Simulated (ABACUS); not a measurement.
Set up this calculation in ABACUS 3.10.1, as the native input.

* Task: single point
* Functional: PBE
* Potentials or basis: PseudoDojo NC SR 0.4.1 PBE standard
* Cutoff: 1320 eV
* Density cutoff: 5279 eV
* Basis: plane waves
* k mesh: 7 × 7 × 7
* Occupations: fermi-dirac, width 0.05 eV
* Spin: collinear spin, ferromagnetic start
* Starting moments: [0.0, 2.0, 0.0, 0.0, 0.0] μB
* Radial cutoff of the potentials (pseudo_rcut): 10 bohr
* SCF threshold on the density: 1e-08
* Max SCF steps: 100
* Eigensolver: dav
* Mixing: broyden
* Mixing share: 0.4
* Symmetry key: 1

SrCoO3:

```
Sr Co O
1.0
     3.82890    0.00000    0.00000
     0.00000    3.82890    0.00000
     0.00000    0.00000    3.82890
Sr Co O
1 1 3
Direct
  0.00000 0.00000 0.00000
  0.50000 0.50000 0.50000
  0.50000 0.00000 0.50000
  0.00000 0.50000 0.50000
  0.50000 0.50000 0.00000
```

One way to write it, as run:

INPUT

```
INPUT_PARAMETERS
suffix              SrCoO3
calculation         scf
basis_type          pw
pseudo_dir          ./
symmetry            1
dft_functional      pbe
ecutwfc             97
pseudo_rcut         10
nspin               2
nbands              29
ks_solver           dav
smearing_method     fd
smearing_sigma      0.00367493
scf_thr             1e-08
scf_nmax            100
mixing_type         broyden
mixing_beta         0.4
cal_force           1
cal_stress          1
out_chg             1
out_pot             2
out_elf             1
```

STRU

```
ATOMIC_SPECIES
Sr 87.6200 Sr.upf
Co 58.9332 Co.upf
O 15.9990 O.upf

LATTICE_CONSTANT
1.8897261246

LATTICE_VECTORS
3.8289000000 0.0000000000 0.0000000000
0.0000000000 3.8289000000 0.0000000000
0.0000000000 0.0000000000 3.8289000000

ATOMIC_POSITIONS
Direct

Sr
0.0
1
0.0000000000 0.0000000000 0.0000000000 1 1 1 mag 0

Co
0.0
1
0.5000000000 0.5000000000 0.5000000000 1 1 1 mag 2

O
0.0
3
0.5000000000 0.0000000000 0.5000000000 1 1 1 mag 0
0.0000000000 0.5000000000 0.5000000000 1 1 1 mag 0
0.5000000000 0.5000000000 0.0000000000 1 1 1 mag 0
```

KPT

```
K_POINTS
0
Gamma
7 7 7 0 0 0
```

Potentials or basis: PseudoDojo NC SR 0.4.1 PBE standard, plane waves.

Run with:

```console
$ OMP_NUM_THREADS=1 mpirun -np 4 abacus > log
```

Results of the run:

```json
{"Pressure": "0.7 GPa", "Band gap on the k mesh": "none (metal or under the smearing width)", "Net moment": "2.83 μB per cell", "Absolute moment": "2.86 μB per cell"}
```

Caveat: a cell with one magnetic atom can't hold antiferromagnetic order, which such compounds often take; semilocal functionals often make such compounds metallic where correlation or magnetic order opens a gap, which also shifts bond lengths.

Wall time 33 s on 4 MPI ranks on Intel(R) Xeon(R) Platinum 8559C (Emerald Rapids), on a shared host, peak memory 0.44 GiB a rank.
